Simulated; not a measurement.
**KNbO3 (P4mm): convergence test of the k-point mesh**

How fine a k-point mesh does KNbO3 (P4mm) need? A script is to give a convergence test of the k-point mesh; the system is KNbO3 (P4mm).

Program: the Python package of the program. Level of theory: DFT PBE, plane waves, PAW. These are calculated values, not measurements.

## (1) Starting point

The structure is tetragonal, space group P4mm (No. 99). Conventional cell: a = 3.996 Å, b = 3.996 Å, c = 4.063 Å, α = 90.00°, β = 90.00°, γ = 90.00°. K (site symmetry 4mm) has 12 O at 2.79 to 2.91 Å as nearest neighbours. Around Nb (site symmetry 4mm) lie 6 O at 1.85 to 2.21 Å. O (site symmetry 4mm) has 2 Nb at 1.85 to 2.21 Å as nearest neighbours. O (site symmetry 2mm) has 2 Nb at 2.00 Å and 4 K at 2.79 to 2.91 Å as nearest neighbours.

The script holds or builds the structure itself.

## (2) The script

Contents of run_kconv.py:

```python
import dft as az

system = (
    az.Lattice.from_parameters(3.996, 3.996, 4.063, alpha=90, beta=90, gamma=90)
    .space_group(99, hermann_mauguin='P4mm')
    .atom('K', [0.0, 0.0, 0.018])
    .atom('Nb', [0.5, 0.5, 0.5])
    .atom('O', [0.5, 0.5, 0.044])
    .atom('O', [0.5, 0.0, 0.54])
)

base = (
    system.calculation()
    .functional(az.Functional.PBE)
    .pseudopotentials('paw')
    .basis(34 * az.Ry)
    .occupations('Fixed')
    .band_table()
)

rows = []
for value in [(2, 2, 2), (4, 4, 4), (6, 6, 6), (8, 8, 8)]:
    r = base.kpoints(*value).run().report
    rows.append((value, r['free_energy_ev'] / len(r['lattice']['sites']), r['n_iterations'], r['gap_by_band_count_ev'], r['n_kpoints']))

print('        mesh   F/atom (eV)    iterations  gap by band count (eV)      k-points')
for row in rows:
    print(f'{str(row[0]):>12s}  {row[1]:12.5f}  {row[2]:12d}  {row[3]:22.3f}  {row[4]:12d}')

for row in rows[:-1]:
    shift = 1000 * (row[1] - rows[-1][1])
    print(f'{row[0]}: {shift:+.2f} meV/atom' + ('  (within 2 meV)' if abs(shift) < 2 else ''))
```

## (3) What the engine is handed

The engine receives this input (first run):

```yaml
crystal:
  lattice:
    a: 3.996
    b: 3.996
    c: 4.063
    alpha: 90.0
    beta: 90.0
    gamma: 90.0
  space_group: 99
  setting:
    hermann_mauguin: P4mm
  atoms:
    - { symbol: K, position: [0.0, 0.0, 0.018] }
    - { symbol: Nb, position: [0.5, 0.5, 0.5] }
    - { symbol: O, position: [0.5, 0.5, 0.044] }
    - { symbol: O, position: [0.5, 0.0, 0.54] }
basis:
  ecutwfc: 462.593566181796
kpoints:
  mp_grid:
    grid: [2, 2, 2]
hamiltonian:
  xc: pbe
  pseudopotentials:
    kind: paw
scf:
  occupations:
    method: fixed
output:
  eigenvalues: true
```

## (4) The run

The run is started by

```
> python run_kconv.py
```

What it wrote:

```text
        mesh   F/atom (eV)    iterations  gap by band count (eV)      k-points
   (2, 2, 2)   -1559.38274             8                   1.397             6
   (4, 4, 4)   -1559.51290             7                   1.587            18
   (6, 6, 6)   -1559.51467             6                   1.591            40
   (8, 8, 8)   -1559.51469             6                   1.591            75
(2, 2, 2): +131.95 meV/atom
(4, 4, 4): +1.80 meV/atom  (within 2 meV)
(6, 6, 6): +0.02 meV/atom  (within 2 meV)
```

Run time: 17 s. Hardware: 1 thread of Arm Neoverse V2, shared host; peak memory 0.46 GiB.

## (5) Inputs of later runs

The engine's inputs for the other runs:

Run 2, against run 1:

```diff
@@ -21 +21 @@
-    grid: [2, 2, 2]
+    grid: [4, 4, 4]
```

Run 3, against run 1:

```diff
@@ -21 +21 @@
-    grid: [2, 2, 2]
+    grid: [6, 6, 6]
```

Run 4, against run 1:

```diff
@@ -21 +21 @@
-    grid: [2, 2, 2]
+    grid: [8, 8, 8]
```

## (6) Run by run

One row for each of the 4 runs:

```
run     k mesh  energy from run 4 (meV/atom)  gap on the mesh (eV)  SCF cycles  CPU time (s)
  1  [2, 2, 2]                        131.95                  1.40           8          0.68
  2  [4, 4, 4]                          1.80                  1.59           7           2.1
  3  [6, 6, 6]                          0.02                  1.59           6           4.5
  4  [8, 8, 8]                          0.00                  1.59           6           8.8
```

## (7) Results

| quantity | value |
| --- | --- |
| runs compared | 4 |
| last run but one, from the last | +0.02 meV/atom |
| within 5 meV/atom of the last run from | [4, 4, 4] |

From 4×4×4 on it stays within 2 meV an atom of the value at 8×8×8; the first row (2×2×2) is off by 132.0 meV and the last but one by 0.02 meV. Caveats:
- Spin is left out of this run.
- Shifts are counted from the finest mesh, which is itself no proven limit.
